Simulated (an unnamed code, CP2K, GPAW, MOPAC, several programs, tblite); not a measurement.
# Many methods on one cell: RuTe₂ (Pnnm)

RuTe₂ (Pnnm) from a database structure, relaxed with r2SCAN in the unnamed code, was computed with several methods. Space group Pnnm (No. 58), orthorhombic; conventional cell a = 5.332 Å, b = 6.441 Å, c = 4.040 Å, 23.12 Å³ an atom. Te is surrounded by 3 Ru at 2.64–2.65 Å and 1 Te at 2.90 Å; Ru is surrounded by 6 Te at 2.64–2.65 Å. The values are computed, spin-unpolarised, and not measurements.

```cif
data_structure
_symmetry_space_group_name_H-M 'Pnnm'
_symmetry_Int_Tables_number 58
_cell_length_a 5.3324
_cell_length_b 6.4405
_cell_length_c 4.0398
_cell_angle_alpha 90.000
_cell_angle_beta 90.000
_cell_angle_gamma 90.000
_cell_volume 138.74
loop_
_atom_site_label
_atom_site_type_symbol
_atom_site_symmetry_multiplicity
_atom_site_Wyckoff_symbol
_atom_site_fract_x
_atom_site_fract_y
_atom_site_fract_z
_atom_site_occupancy
Te1 Te 4 g 0.21961 0.36713 0.00000 1
Ru1 Ru 2 a 0.00000 0.00000 0.00000 1
```

Gaps and times are for a single point on this cell; volume and bulk modulus come from each method's own relaxation or energy curve at fixed shape, which is too stiff where a cell has free coordinates or axes. Times are rough, from shared hosts (Arm Neoverse V2), and each method has its own mesh and cell size. A double dagger marks a value from a curve with shape and coordinates held. PM6 (MOPAC) and PM7 (MOPAC): levels, charges or heat of formation failed a check of plausibility, so no values are given. PM6 (MOPAC), PM7 (MOPAC), GFN1-xTB (tblite) treat a cluster of cells at its zone centre, which samples few k points: where these miss a band edge, the gap comes out too large for that reason alone. Gaps from k meshes are read at a limited set of points (mesh, symmetry points, PBE's band edges), so each method's own least gap may be somewhat smaller. xTB and the PM methods were fitted mostly to molecules, and can miss a solid's gap by electronvolts. Minimal bases can be far off for gaps. GLLB-SC's gap includes the derivative discontinuity. d marks a direct gap, i an indirect one (no mark: not told apart), a dash a value that wasn't computed or didn't pass its checks.

```
                          method              kind  gap (eV)  own volume (Å³/atom)  bulk modulus (GPa)  atoms computed  processor time
light PBE (260 eV, its own mesh)  light plane-wave    0.21 i                     –                   –               6           2.5 s
               GFN1-xTB (tblite)     tight binding      0.87                22.04‡                120‡              72               –
                  PBE/SZV (CP2K)       small basis    0.60 i                     –                   –               6               –
                             PBE         semilocal    0.27 i                 23.44                108‡               6            20 s
                 PBE/DZVP (CP2K)       small basis    0.34 i                24.03‡                104‡               6               –
                     PM6 (MOPAC)    semi-empirical         –                     –                   –              72               –
                     PM7 (MOPAC)    semi-empirical         –                     –                   –              72               –
                          r2SCAN         semilocal    0.52 i                 23.12                116‡               6            46 s
                  GLLB-SC (GPAW)   model potential      0.42                     –                   –               6               –
```

Against r2SCAN (0.52 eV) the nearest gap at the points sampled is that of PBE/SZV (CP2K) (+0.08 eV) and the farthest that of GFN1-xTB (tblite) (+0.35 eV). r2SCAN is only a yardstick of convenience: semilocal gaps usually lie below measured ones, which GLLB-SC and hybrids aim to mend.

Volumes against r2SCAN's: PBE +1.4 %.

Runs without a result: GFN2-xTB (tblite) (single point).

No spin-orbit coupling is included; it can move band edges with weight on the heavy atoms by tenths of an eV.
